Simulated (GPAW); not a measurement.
YSb:

```xyz
2
Lattice="0.0000 3.0950 3.0950 3.0950 0.0000 3.0950 3.0950 3.0950 0.0000" Properties=species:S:1:pos:R:3 pbc="T T T"
Sb    0.0000    0.0000    0.0000
Y     3.0950    3.0950    3.0950
```

| Property | Result |
| --- | --- |
| Program | GPAW 26.7.0 |
| Task | relaxation of cell and atoms |
| Functional | revPBE |
| Potentials or basis | the program's PAW data sets (release 1.2.1) made for this functional |
| Cutoff | 600 eV |
| Basis | pw |
| k mesh | 8 × 8 × 8 |
| Occupations | fermi-dirac, width 0.05 eV |
| Spin | no spin polarisation |

At the start: pressure 1.5 GPa; volume 29.65 Å³/atom.

How do energy, volume and symmetry change on relaxing?

Over 3 steps the energy falls by 3.4 meV/atom and the volume is 30.36 Å³/atom (+2.4 %); space group Fm-3m (No. 225, to 0.05 Å).

Step by step:
| step | energy change (eV) | largest force (eV/Å) | pressure (GPa) | volume (Å³) |
| --- | --- | --- | --- | --- |
| 1 | 0.0000 | 0.0000 | 1.47 | 59.29 |
| 2 | -0.0028 | 0.0000 | 1.10 | 59.64 |
| 3 | -0.0068 | 0.0000 | 0.02 | 60.72 |

Final structure:
```
Sb Y
1.0
     0.00000    3.11967    3.11967
     3.11967    0.00000    3.11967
     3.11967    3.11967    0.00000
Sb Y
1 1
Direct
  0.00000 0.00000 0.00000
  0.50000 0.50000 0.50000
```

Caveat: the real-space grid changes only in steps as the cell moves.

Cost: the revPBE cell relaxation behind this (2 atoms in its input) took 40 s of wall time on one thread of Intel Xeon Platinum 8488C (Sapphire Rapids). The host was shared with other jobs, which can slow a run.
